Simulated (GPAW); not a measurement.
Crystal: BaTaO3.

```xyz
5
Lattice="4.1308 0.0000 0.0000 0.0000 4.1308 0.0000 0.0000 0.0000 4.1308" Properties=species:S:1:pos:R:3 pbc="T T T"
Ta    2.0654    2.0654    2.0654
Ba    0.0000    0.0000    0.0000
O     2.0654    2.0654    0.0000
O     2.0654    0.0000    2.0654
O     0.0000    2.0654    2.0654
```

The cell comes from a database or a generator and needn't be the stable form of this composition.

Base run:

```yaml
Program: GPAW 26.7.0
Functional: PBEsol
Potentials_or_basis: PAW data sets generated in the run's folder for this functional
Cutoff: 800 eV
Basis: pw
k_mesh: 7 × 7 × 7
Occupations: fermi-dirac, width 0.05 eV
Spin: no spin polarisation
Hubbard_terms: Ta d U = 8 eV
```

Its results: pressure 0.1 GPa.

Q: The run is repeated on the same cell with these changes: hubbard terms from Ta d U = 8 eV to Ta d U = 3 eV. What comes out?

A: Pressure -4.6 GPa.

Caveats: an odd number of electrons without spin polarisation forces a metal; a magnetic or distorted state may lie lower; U without spin polarisation on a metal has little footing.

Timing: of two timed runs behind this (PBEsol+U band structure; inputs of 5 atoms), the shorter took 3.8 min of wall time and the longer 4.7 min, on one thread of Intel Xeon Platinum 8488C (Sapphire Rapids). The hosts were shared with other jobs, which can slow a run.
